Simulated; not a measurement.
Levels of a Na2Au(1 0 0) slab: a plane-wave DFT calculation with the program.

Miller indices refer to the conventional cell of I4/mcm (No. 140), a = 7.363 Å, b = 7.363 Å, c = 5.705 Å, α = 90.00°, β = 90.00°, γ = 90.00°.

The slab has 9 planes, was cut to end in Au at the top (+c) and Na at the bottom, and its atoms stand where a relaxation without spin-orbit coupling left them. Listed are levels within 1.2 eV of the Fermi level, the 22 nearest at most. Weights are Löwdin projections on the datasets' atomic orbitals, as shares of the full norm: they are low for levels that spill into the vacuum or into shells that a dataset lacks. Two planes next to each face count as outer, 4 of 9 in all, so a level spread evenly over the slab has a weight near 0.44.

```xyz
18
Lattice="5.7049 0.0000 0.0000 0.0000 7.3627 0.0000 0.0000 0.0000 24.7733" Properties=species:S:1:pos:R:3 pbc="T T T"
Na    2.8525    4.8036    7.4535
Na    0.0000    2.5591    7.4535
Na    2.8525    1.2537    8.7434
Na    0.0000    6.1090    8.7434
Au    4.2787    3.6814    9.8847
Au    1.4262    3.6814    9.8847
Na    0.0000    1.2831   11.2177
Na    2.8525    6.0796   11.2177
Na    0.0000    4.9628   12.3411
Na    2.8525    2.3999   12.3411
Au    1.4262    0.0000   13.6542
Au    4.2787    0.0000   13.6542
Na    2.8525    4.9564   14.8086
Na    0.0000    2.4063   14.8086
Na    2.8525    1.2125   16.1579
Na    0.0000    6.1502   16.1579
Au    4.2787    3.6814   17.0223
Au    1.4262    3.6814   17.0223
```

Theory: DFT PBE, scalar-relativistic, plane waves, PAW.

Plane waves to 420 eV, a k mesh through Γ of 6×5×1 on the computed 18-atom cell and Gaussian smearing (0.10 eV); no spin polarisation. A dipole correction removes the field between periodic images along c.

Launched as
```bash
dft run input.yaml --threads 4 --pin off --max-ram 10240MiB --backend cpu --events-out ev --progress --plain --runs-dir out
```

9.2 min on 4 threads of Arm Neoverse V1 (shared host), peak memory 6.2 GiB

Levels at X (0.500, 0.000), in eV from the Fermi level, with weights (averaged over levels within 1.5 meV, which needn't be degenerate by symmetry):
| level | levels within 1.5 meV | outer two planes of both faces |
| --- | --- | --- |
| -0.319 | 2 | 0.71 |
| 0.361 | 2 | 0.20 |
| 0.630 | 2 | 0.24 |
| 1.058 | 2 | 0.14 |

Levels at Γ (0.000, 0.000), in eV from the Fermi level, with weights (averaged over levels within 1.5 meV, which needn't be degenerate by symmetry):
| level | outer two planes of both faces |
| --- | --- |
| -0.896 | 0.30 |
| -0.894 | 0.32 |
| -0.130 | 0.50 |
| -0.060 | 0.16 |
| 0.347 | 0.75 |
| 0.436 | 0.21 |
| 0.885 | 0.02 |
| 0.932 | 0.21 |
| 0.960 | 0.32 |
| 1.189 | 0.37 |

Levels at Y (0.000, 0.500), in eV from the Fermi level, with weights (averaged over levels within 1.5 meV, which needn't be degenerate by symmetry):
```
 level  outer two planes of both faces
-0.871                            0.71
-0.567                            0.56
 0.242                            0.48
 0.768                            0.17
 0.889                            0.15
 1.055                            0.19
 1.142                            0.01
```

Levels at S (0.500, 0.500), in eV from the Fermi level, with weights (averaged over levels within 1.5 meV, which needn't be degenerate by symmetry):
| level | levels within 1.5 meV | outer two planes of both faces |
| --- | --- | --- |
| -0.800 | 2 | 0.62 |
| -0.303 | 2 | 0.29 |
| 0.521 | 2 | 0.61 |
| 0.693 | 2 | 0.54 |

Bands cross the Fermi level. 5 of the listed levels have a weight of 0.6 or more on the outer planes; the nearest to the Fermi level is at -0.32 eV at X. The work function of the top face is 3.95 eV. Spin-orbit coupling is left out, which matters for the bands of heavy elements.
